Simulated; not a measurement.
# Relaxation of GePd

Computed with DFT PBE, scalar-relativistic, plane waves, PAW. Settings: 420 eV cutoff, 14×14×14 k-mesh, Gaussian smearing of 0.10 eV, no spin polarisation.

What was changed in GaAg: Ag → Pd, Ga → Ge on all its sites, cell and atoms relaxed.

Input:

```yaml
crystal:
  lattice:
    - [3.2430991691, 0.0, 0.0]
    - [0.0, 3.2430991691, 0.0]
    - [0.0, 0.0, 3.2430991691]
  atoms:
    - { symbol: Ge, position: [0.5, 0.5, 0.5] }
    - { symbol: Pd, position: [0.0, 0.0, 0.0] }
basis:
  ecutwfc: 420
kpoints:
  mp_grid: { grid: [14, 14, 14] }
hamiltonian:
  xc: pbe
scf:
  occupations: { method: gaussian, width: 0.1 }
output:
  forces: true
  stress: true
  eigenvalues: true
relax:
  adjacent_minimum: "off"
  f_tol: 0.01
  max_steps: 60
  cell: { stress_tol: 0.1 }
```

F is the free energy. Steps run on the plane waves of an earlier cell, but the last one, and at times one on the way, on a freshly chosen basis, so a repeated geometry can differ a little in energy.

Steps:

| step | F − F(1) (eV) | largest force component (eV/Å) | V (Å³/atom) | P (GPa) |
| --- | --- | --- | --- | --- |
| 1 | 0.0000 | 0.000 | 17.055 | -6.94 |
| 2 | -0.0156 | 0.000 | 15.107 | 7.74 |
| 3 | -0.0521 | 0.000 | 16.075 | -1.06 |
| 4 | -0.0531 | 0.000 | 15.952 | -0.12 |
| 5 | -0.0531 | 0.000 | 15.936 | 0.00 |
| 6 | -0.0523 | 0.000 | 15.936 | 0.03 |

Relaxed structure:

```
CELL_PARAMETERS angstrom
3.17058 0.00000 0.00000
0.00000 3.17058 0.00000
0.00000 0.00000 3.17058
ATOMIC_POSITIONS crystal
Ge 0.50000 0.50000 0.50000
Pd 0.00000 0.00000 0.00000
```

It takes space group Pm-3m (No. 221, cubic). The conventional cell has a = 3.171 Å, b = 3.171 Å, c = 3.171 Å, α = 90.00°, β = 90.00°, γ = 90.00°. Around Ge (site symmetry m-3m) lie 8 Pd at 2.75 Å. Pd (site symmetry m-3m) is surrounded by 8 Ge at 2.75 Å.

The run converged. The run took roughly 9 core-seconds.